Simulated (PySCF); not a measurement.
# SiRu (Pm-3m) in PySCF: density of states with PBEsol

Aim: the density of states of SiRu with PBEsol.

Everything below comes from runs of PySCF 2.14.0. Logs are shortened: lines on timing, memory, paths and dates and some standing lists are left out, and cuts for length are marked.

## (1) Starting point

Symmetry: Pm-3m, No. 221, cubic system. The conventional cell has a = 2.916 Å, b = 2.916 Å, c = 2.916 Å, α = 90.00°, β = 90.00°, γ = 90.00°. Around Ru (site symmetry m-3m) lie 8 Si at 2.53 Å. Si (site symmetry m-3m) has 8 Ru at 2.53 Å as nearest neighbours.

The cell comes from a database or a generator and needn't be the stable form of this composition.

## (2) Density of states, PBEsol

run.py

```python
import json
import numpy as np
from pyscf.pbc import gto, scf, dft, df

cell = gto.Cell()
cell.basis = {'Ru': 'DZVP-MOLOPT-SR-GTH-q16', 'Si': 'DZVP-MOLOPT-SR-GTH-q4'}
cell.pseudo = {'Ru': 'GTH-PBE-q16', 'Si': 'GTH-PBE-q4'}
cell.fromfile('SiRu.cif')
cell.ke_cutoff = 83  # hartree
cell.exp_to_discard = 0.02
cell.precision = 1e-08
cell.space_group_symmetry = True
cell.symmorphic = False
cell.max_memory = 5880  # MB
cell.verbose = 4
cell.build()

res = {}
kpts = cell.make_kpts([9, 9, 9], space_group_symmetry=True, time_reversal_symmetry=True)
cell.space_group_symmetry = False  # the mesh holds the operations; no search on the supercells of the integral code
mf = dft.KRKS(cell, kpts, xc='pbesol')
mf = mf.multigrid_numint()
mf = mf.smearing(sigma=0.00183747, method='fermi')  # hartree
mf.conv_tol = 1e-07
mf.max_cycle = 60

mf.kernel()
res.update(converged=bool(mf.converged), e_tot=mf.e_tot, nelec=cell.nelectron, nao=cell.nao, mesh=list(map(int, cell.mesh)), a=cell.lattice_vectors().tolist(), coords=cell.atom_coords().tolist(),
           mo_energy=[np.real(x).tolist() for x in mf.mo_energy], mo_occ=[np.real(x).tolist() for x in mf.mo_occ])
res.update(e_free=mf.e_free, e_zero=mf.e_zero)
res.update(kpts=kpts.kpts_scaled_ibz.tolist(), weights=kpts.weights_ibz.tolist())
res['parts'] = {k: float(np.real(v)) for k, v in mf.scf_summary.items() if np.isscalar(v)}
json.dump(res, open('results.json', 'w'))
if not mf.converged:
    raise SystemExit('SCF not converged')

print('levels (eV)')
for i, kp in enumerate(res['kpts'][:40]):
    print('k %7.4f %7.4f %7.4f  ' % tuple(kp), ' '.join('%.3f' % (x * 27.211386) for x in res['mo_energy'][i][:15]))

mf = mf.to_khf()  # unfold to the whole mesh
kpts = mf.kpts
# Mulliken populations
dm, s = np.asarray(mf.make_rdm1()), np.asarray(mf.get_ovlp())
sites = cell.aoslice_by_atom()[:, 2:]
tot = np.einsum('kij,kji->i', dm, s).real / len(kpts)
res['mulliken'] = [cell.atom_charge(i) - tot[a0:a1].sum() for i, (a0, a1) in enumerate(sites)]
print('Mulliken charges', np.round(res['mulliken'], 5))

# density of states, Gaussians of 0.15 eV
e = np.asarray(mf.mo_energy).real.reshape(1, -1) * 27.211386
ef = mf.get_fermi()
ef = np.max(ef) * 27.211386
x = np.arange(-15, 10.01, 0.1) + round(ef, 1)
dos = np.exp(-((x[:, None, None] - e) / 0.15) ** 2 / 2).sum(-1).T / (0.15 * np.sqrt(2 * np.pi) * len(kpts)) * 2
res.update(dos_e=x.tolist(), dos=dos.tolist())
for a, b in zip(x[::5], dos.T[::5]):
    print('%8.2f' % a, ' '.join('%9.4f' % y for y in b))

# density on a uniform mesh
grids = dft.gen_grid.UniformGrids(cell)
grids.mesh = [17, 17, 17]
grids.build()
ni = dft.numint.KNumInt()
rho = [ni.get_rho(cell, x, grids, kpts) for x in [dm]]
np.save('rho.npy', np.reshape(rho, (-1, *grids.mesh)))
res['done'] = True
json.dump(res, open('results.json', 'w'))
```

SiRu.cif

```cif
data_SiRu
_cell_length_a 2.91612407
_cell_length_b 2.91612407
_cell_length_c 2.91612407
_cell_angle_alpha 90.00000000
_cell_angle_beta 90.00000000
_cell_angle_gamma 90.00000000
_space_group_name_H-M_alt 'P1'
_space_group_name_Hall 'P 1'
_space_group_IT_number 1
loop_
_space_group_symop_operation_xyz
'x,y,z'
loop_
_atom_site_label
_atom_site_type_symbol
_atom_site_symmetry_multiplicity
_atom_site_Wyckoff_symbol
_atom_site_fract_x
_atom_site_fract_y
_atom_site_fract_z
_atom_site_occupancy
Ru1 Ru 1 a 0.0000000000 0.0000000000 0.0000000000 1
Si1 Si 1 a 0.5000000000 0.5000000000 0.5000000000 1
```

Potentials or basis: DZVP-MOLOPT-SR/GTH-PBE (potentials made for PBE).

Run with:

```bash
OMP_NUM_THREADS=4 python -u run.py > log
```

The log of the run:

```text
Discarded 0 diffused primitive functions, 0 contracted functions
time reversal: False
k-points in IBZ                         weights
  0:  0.000000,  0.000000,  0.000000    0/729
  1:  0.555556,  0.000000, -0.000000    5/729
  2:  0.555556,  0.555556, -0.000000    11/729
  3:  0.555556,  0.555556,  0.555556    7/729
  4:  0.666667, -0.000000, -0.000000    5/729
  5:  0.666667,  0.555556, -0.000000    23/729
[... 27 lines left out ...]
 33:  0.888889,  0.888889,  0.777778    23/729
 34:  0.888889,  0.888889,  0.888889    7/729

******** <class 'pyscf.pbc.scf.smearing.SmearingKsymAdaptedKRKS'> ********
method = SmearingKsymAdaptedKRKS
initial guess = minao
damping factor = 0
level_shift factor = 0
DIIS = <class 'pyscf.scf.diis.CDIIS'>
diis_start_cycle = 1
diis_space = 8
diis_damp = 0
SCF conv_tol = 1e-07
SCF conv_tol_grad = None
SCF max_cycles = 60
direct_scf = True
direct_scf_tol = 1e-13

******** PBC SCF flags ********
N kpts (BZ) = 729
N kpts (IBZ) = 35
Exchange divergence treatment (exxdiv) = ewald
    madelung (= occupied orbital energy shift) = 0.0572080965731258
    Total energy shift due to Ewald probe charge = -1/2 * Nelec*madelung = -0.572080965731
DF object = <pyscf.pbc.df.fft.FFTDF object>
XC functionals = pbesol
small_rho_cutoff = 0
Uniform grid, mesh = [25 25 25]
Set gradient conv threshold to 0.000316228
nelec by numeric integration = 20.000000000000853
init E= -98.2343029781799
    sigma = 0.00183747  Optimized mu = 0.810822673484  entropy = 0.194386858493
nelec by numeric integration = 19.999999999509278
    Total E(T) = -97.9846765134031  Free energy = -97.985033693424  E0 = -97.9848551034135
cycle= 1 E= -97.9846765134031  delta_E= 0.25  |g|= 7.16  |ddm|=   28
    sigma = 0.00183747  Optimized mu = 0.576114979109  entropy = 0.106080573628
nelec by numeric integration = 20.00000000006655
    Total E(T) = -95.46771111174  Free energy = -95.4679060316117  E0 = -95.4678085716759
cycle= 2 E= -95.46771111174  delta_E= 2.52  |g|= 15.5  |ddm|= 41.6
    sigma = 0.00183747  Optimized mu = 0.736879871013  entropy = 0.0541156814393
nelec by numeric integration = 19.999999999947736
    Total E(T) = -98.5766644891281  Free energy = -98.5767639250693  E0 = -98.5767142070987
cycle= 3 E= -98.5766644891281  delta_E= -3.11  |g|= 1.01  |ddm|= 32.1
    sigma = 0.00183747  Optimized mu = 0.738489537672  entropy = 0.0535448065431
nelec by numeric integration = 19.999999999887397
    Total E(T) = -98.5872967755556  Free energy = -98.5873951625313  E0 = -98.5873459690435
cycle= 4 E= -98.5872967755556  delta_E= -0.0106  |g|= 0.415  |ddm|= 5.02
    sigma = 0.00183747  Optimized mu = 0.733615819836  entropy = 0.057945441075
nelec by numeric integration = 19.999999999891777
    Total E(T) = -98.5892509036931  Free energy = -98.5893573767027  E0 = -98.5893041401979
cycle= 5 E= -98.5892509036931  delta_E= -0.00195  |g|= 0.0546  |ddm|= 0.65
    sigma = 0.00183747  Optimized mu = 0.732927778182  entropy = 0.0592723568046
nelec by numeric integration = 19.999999999892495
    Total E(T) = -98.5892828473607  Free energy = -98.5893917585382  E0 = -98.5893373029494
cycle= 6 E= -98.5892828473607  delta_E= -3.19e-05  |g|= 0.00581  |ddm|= 0.0865
    sigma = 0.00183747  Optimized mu = 0.732843129743  entropy = 0.0594284766505
nelec by numeric integration = 19.999999999892694
    Total E(T) = -98.5892829557057  Free energy = -98.5893921537487  E0 = -98.5893375547272
cycle= 7 E= -98.5892829557057  delta_E= -1.08e-07  |g|= 1.39e-05  |ddm|= 0.0104
    sigma = 0.00183747  Optimized mu = 0.732842834613  entropy = 0.059429477633
nelec by numeric integration = 19.999999999892616
    Total E(T) = -98.5892829538703  Free energy = -98.5893921537526  E0 = -98.5893375538114
cycle= 8 E= -98.5892829538703  delta_E= 1.84e-09  |g|= 7.2e-07  |ddm|= 3.83e-05
    sigma = 0.00183747  Optimized mu = 0.732842875619  entropy = 0.0594293941942
nelec by numeric integration = 19.99999999989276
    Total E(T) = -98.5892829540219  Free energy = -98.5893921537509  E0 = -98.5893375538864
Extra cycle  E= -98.5892829540219  delta_E= -1.52e-10  |g|= 2.09e-06  |ddm|= 5.41e-06
converged SCF energy = -98.5892829540219
levels (eV)
k  0.0000  0.0000  0.0000   -56.001 -23.088 -23.088 -23.088 6.576 14.644 14.644 18.975 18.975 18.975 22.565 22.565 22.565 29.920 29.920
k  0.5556  0.0000 -0.0000   -55.980 -23.366 -23.063 -23.063 9.948 11.911 15.641 16.575 16.575 19.331 20.985 26.004 28.234 28.234 30.629
k  0.5556  0.5556 -0.0000   -55.961 -23.328 -23.328 -23.037 10.332 14.612 15.508 16.068 17.349 17.404 20.585 23.338 24.488 26.066 32.280
k  0.5556  0.5556  0.5556   -55.941 -23.295 -23.295 -23.295 12.345 12.811 12.811 17.261 20.104 20.104 21.530 23.184 23.184 26.807 26.807
k  0.6667 -0.0000 -0.0000   -55.985 -23.304 -23.068 -23.068 8.615 13.371 15.380 16.956 16.956 19.248 20.564 26.349 26.349 26.850 30.861
k  0.6667  0.5556 -0.0000   -55.965 -23.337 -23.269 -23.043 10.296 13.633 15.575 16.397 17.162 17.746 20.695 23.732 25.268 26.649 30.817
[... 27 lines left out ...]
k  0.8889  0.8889  0.7778   -55.987 -23.200 -23.109 -23.106 7.945 14.628 15.078 17.216 17.369 18.380 21.539 24.024 24.078 29.787 31.982
k  0.8889  0.8889  0.8889   -55.993 -23.119 -23.114 -23.114 7.283 14.834 14.834 17.771 18.264 18.264 22.784 22.784 23.148 30.685 30.685
Mulliken charges [ 0.03426 -0.03426]
    4.90    0.0000
    5.40    0.0000
    5.90    0.0000
    6.40    0.0046
    6.90    0.0925
    7.40    0.0955
[... 43 lines left out ...]
   29.40    0.7783
   29.90    0.6624
```

Wall time 5.3 min (4 threads of AMD EPYC (Zen 3), shared host); peak memory 2.1 GiB.

What came out:

| Quantity | Value |
| --- | --- |
| Free energy | -2682.7540 eV |
| Band gap on the k mesh | none (metal or under the smearing width) |
| Mulliken charges | Ru +0.03; Si -0.03 e |

States per cell in windows of 1 eV (zero at the Fermi level; states under -8 eV left out):
```
from (eV)  total
     -8.0   0.35
     -7.0   1.24
     -6.0   1.25
     -5.0   1.20
     -4.0   1.65
     -3.0   2.17
     -2.0   1.63
     -1.0   0.51
      0.0   0.86
      1.0   1.22
      2.0   0.59
      3.0   0.92
      4.0   0.79
      5.0   0.99
      6.0   1.18
      7.0   0.66
```

Caveat: Mulliken charges move with the basis; the basis of atomic orbitals isn't converged, which shifts pressures, moduli and gaps.
